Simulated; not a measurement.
Exchange couplings of EuMg (Pm-3m)

The geometry is a structure from the Materials Project, held fixed and not relaxed.

Functional, mesh and filling: PBE, 8×8×8 k mesh, Fermi–Dirac smearing of 0.05 eV. AE-PAW is all-electron PAW on datasets made for the crystal. Site moments are integrated in spheres about the atoms.

The run was typed so:

```yaml
crystal:
  lattice:
    - [4.04133276, 0.0, 0.0]
    - [0.0, 4.04133276, 0.0]
    - [0.0, 0.0, 4.04133276]
  atoms:
    - { symbol: Eu, position: [0.5, 0.5, 0.5], spin: 6.9 }
    - { symbol: Mg, position: [0.0, 0.0, 0.0] }
magnetization:
  spin_polarized: true
kpoints:
  mp_grid: { grid: [8, 8, 8] }
  band_path:
    path:
      - [0.0, 0.0, 0.0]
      - [0.0, 0.5, 0.0]
      - [0.5, 0.5, 0.0]
      - [0.0, 0.0, 0.0]
      - [0.5, 0.5, 0.5]
      - [0.0, 0.5, 0.0]
      - [0.5, 0.5, 0.5]
      - [0.5, 0.5, 0.0]
    npoints: 8
scf:
  occupations: { method: fermi_dirac, width: 0.05 }
hamiltonian:
  xc: pbe
  pseudopotentials: { kind: all_electron, datasets: crystal }
output:
  eigenvalues: false
  eigenstates:
    nscf_kmesh: { grid: [8, 8, 8] }
    top_band: c38
    exchange_couplings: { magnetic: [{ species: Eu }] }
```

Command: `dft run input.yaml --threads 2 --pin off --max-ram 5120MiB --backend cpu --events-out ev --progress --plain --runs-dir out`

Site moments (μB): Eu1 6.90, Mg2 0.05. Cell moment 7.24 μB.

Couplings come from the force theorem (directions of the magnetic atoms constrained, all else relaxed) on a 8×8×8 mesh, with E = −Σ J e_i·e_j over ordered pairs of unit vectors, so positive J favours parallel moments.

```
                    pair  count  J AE-PAW (meV)  J, frozen-core files (meV)
        Eu1–Eu at 4.04 Å      6           -0.84                       -0.78
        Eu1–Eu at 5.72 Å     12           -0.85                       -0.79
        Eu1–Eu at 7.00 Å      8           +1.66                       +1.61
        Eu1–Eu at 8.08 Å      6           +0.85                       +0.81
        Eu1–Eu at 9.04 Å     24            0.00                       +0.01
        Eu1–Eu at 9.90 Å     24           -0.28                       -0.26
       Eu1–Eu at 11.43 Å     12           -0.11                       -0.12
Eu1–Eu at 12.12 Å, set 1      6           -0.33                       -0.31
Eu1–Eu at 12.12 Å, set 2     24            0.00                        0.00
       Eu1–Eu at 12.78 Å     24            0.00                        0.00
       Eu1–Eu at 13.40 Å     24           +0.08                       +0.07
       Eu1–Eu at 14.00 Å      8           +0.05                       +0.04
```

Pairs at one distance with different couplings are listed as sets.

The program reports that this state isn't the lowest of its own couplings. The gain of the softest rotation is smaller than what its band sum leaves out of a whole turn, though, so more bands could change its sign.

The couplings come from one mesh, and their convergence in k wasn't tested.

Without U a semilocal functional puts the f levels too near the Fermi level, which can change moments and the order of magnetic states; site and cell moments are spin moments. Spin–orbit coupling is left out although heavy atoms are present. With open f shells a run can end in a state that isn't the lowest. The program couldn't verify every level among the many empty bands that the force theorem sums over. These are results for the start and cell typed. The real compound can order otherwise, in a larger cell, or not at all, since semilocal functionals without spin fluctuations often overstate magnetism; near a collapse of the moment, mesh and smearing move it by tens of per cent.

Timing: of two timed runs behind this (inputs of 2 atoms), the shorter took 58 s of wall time and the longer 63 s, on 2 threads of Arm Neoverse V2. The hosts were shared, so the times are rough. The program was a development build.
